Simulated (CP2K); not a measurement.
K2S under changes of volume

One of the cells (33.959 Å³/atom); the others are scaled copies at fixed shape and fractional positions:

```
K S
1.0
     5.24240    0.00000    0.00000
     2.62120    4.54006    0.00000
     2.62120    1.51335    4.28040
K S
2 1
Cartesian
  2.6212 1.5134 1.0701
  7.8636 4.5401 3.2103
  0.0000 0.0000 0.0000
```

The cell is a database's computed one.

* Program: CP2K 2026.2
* Functional: PBE
* Potentials or basis: POTENTIAL_UZH K GTH-PBE-q9, S GTH-PBE-q6; TZVP-MOLOPT-PBE-GTH basis
* Density cutoff: 6123 eV
* k mesh: 6 × 6 × 6
* Occupations: fermi-dirac, width 0.05 eV
* Spin: no spin polarisation

```csv
volume (Å³/atom),energy over the lowest point (meV/atom),pressure (GPa),gap on the mesh (eV)
31.921,15.55,1.9,2.52
32.601,8.68,1.4,2.47
33.280,3.94,0.9,2.41
33.959,?,?,?
34.638,0.00,0.1,2.31
35.317,0.45,-0.3,2.26
35.997,2.29,-0.6,2.22
```

Problem. What does the run at 33.959 Å³/atom give?

Solution. Energy over the lowest point 1.11 meV/atom; pressure 0.5 GPa; gap on the mesh 2.36 eV.

Worked out: A Birch-Murnaghan fit of order 3 (a polynomial in V^(-2/3)) to the other rows has its minimum at 34.77 Å³/atom with B0 = V·E''(V) = 18.3 GPa and B' = 4.3. It gives 1.11 meV/atom at 33.959 Å³/atom, against the run's 1.11, and -dE/dV = 0.5 GPa, against 0.5. A straight line through the other rows of the gap, of slope -2.53 eV per unit of ln V, gives 2.36 eV, against the run's 2.36.

Energies are extrapolated to zero smearing.

Caveats: the basis of atomic orbitals isn't converged, which shifts pressures, moduli and gaps.

A mesh can miss the band edges.

Time and hardware: 7 timed runs behind this (PBE single point; inputs of 3 atoms) took 33 to 48 s of wall time each (median 37 s), on one thread of Intel Xeon 6975P-C (Granite Rapids). Launch command: `OMP_NUM_THREADS=1 cp2k.psmp -i k2s_eos.inp -o k2s_eos.out`. The hosts were shared, so the times are rough.
